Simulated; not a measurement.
Something may be wrong with this calculation of ZrSeS.

Contents of input.yaml:

```yaml
crystal:
  lattice:
    - [3.7500238339, 0.0, 0.0]
    - [-1.8750119169, 3.2476159049, 0.0]
    - [0.0, 0.0, 6.2348208942]
  atoms:
    - { symbol: Zr, position: [0.0, 0.0, 0.01250955] }
    - { symbol: Se, position: [0.6666666667, 0.3333333333, 0.75337843] }
    - { symbol: S, position: [0.3333333333, 0.6666666667, 0.23411203] }
hamiltonian:
  xc: pbesol
  pseudopotentials: { kind: paw }
kpoints:
  mp_grid: { grid: [8, 8, 5] }
scf:
  occupations: { method: fermi_dirac, width: 0.05 }
  mixing: { algorithm: anderson, beta: 1.5, ndim: 1, preconditioner: none }
  max_iter: 100
output:
  forces: true
  stress: true
  eigenvalues: true
relax:
  f_tol: 0.01
  max_steps: 40
  cell: { stress_tol: 0.05 }
```

Potentials or basis: built-in PAW.

Launch:

```console
$ dft run input.yaml --threads 2 --pin off --max-ram 5632MiB --backend cpu --events-out ev --progress --plain --runs-dir out
```

Output:

```text
Error: invalid value for `scf.mixing.beta`: must be finite and in (0, 1]; got 1.5
```

Problem. Diagnose the run.

Solution. The program refused the input. The input holds a flaw that was put in on purpose: mixing far too strong (scf.mixing = algorithm anderson, beta 1.5, ndim 1, preconditioner none).

A sound run on the same cell differs in these lines of the main input:
```diff
@@ -17,2 +16,0 @@
-  mixing: { algorithm: anderson, beta: 1.5, ndim: 1, preconditioner: none }
-  max_iter: 100
```
